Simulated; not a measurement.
## Relaxing YGa$_{2}$

The calculation used an electronic-structure code, DFT PBEsol, scalar-relativistic, plane waves, PAW. Run with 420 eV cutoff, 12×12×10 k-mesh, Gaussian smearing of 0.10 eV, no spin polarisation.

What was changed: uniaxial strain along a, with b, c and atoms relaxed: -1.5 %.

Input:

```yaml
crystal:
  lattice:
    - [4.1031409322, 0.0, 0.0]
    - [-2.0515704661, 3.6210656078, 0.0]
    - [0.0, 0.0, 4.0467061943]
  atoms:
    - { symbol: "Y", position: [0.0, 0.0, 0.0] }
    - { symbol: Ga, position: [0.3333333333, 0.6666666667, 0.5] }
    - { symbol: Ga, position: [0.6666666667, 0.3333333333, 0.5] }
basis:
  ecutwfc: 420
kpoints:
  mp_grid: { grid: [12, 12, 10] }
hamiltonian:
  xc: pbesol
scf:
  occupations: { method: gaussian, width: 0.1 }
output:
  forces: true
  stress: true
  eigenvalues: true
relax:
  adjacent_minimum: "off"
  f_tol: 0.008
  max_steps: 40
  cell: { stress_tol: 0.05, fix: [a, angles] }
```

F is the free energy. Steps run on the plane waves of an earlier cell, but the last one, and at times one on the way, on a freshly chosen basis, so a repeated geometry can differ a little in energy. The held parts of the cell keep their stress, so P needn't end at zero.

Steps:

```csv
step,F − F(1) (eV),largest force component (eV/Å),V (Å³/atom),P (GPa)
1,0.0000,0.143,20.042,0.89
2,-0.0009,0.054,20.087,0.74
3,-0.0011,0.004,20.066,0.82
4,-0.0011,0.004,20.066,0.82
```

Relaxed structure:

```xyz
3
Lattice="4.1031 0.0005 0.0000 -2.0511 3.6192 0.0000 0.0000 0.0000 4.0535" Properties=species:S:1:pos:R:3 pbc="T T T"
Y     0.0000    0.0000    0.0000
Ga    0.0002    2.4203    2.0268
Ga    2.0518    1.1994    2.0268
```

It takes space group Cmmm (No. 65, orthorhombic). The conventional cell has a = 4.103 Å, b = 7.239 Å, c = 4.054 Å, α = 90.00°, β = 90.00°, γ = 90.00°. Around Y (site symmetry mmm) lie 12 Ga at 3.12 to 3.16 Å. Ga (site symmetry m2m) is surrounded by 3 Ga at 2.39 to 2.40 Å.

The run converged. The run took roughly 90 core-seconds.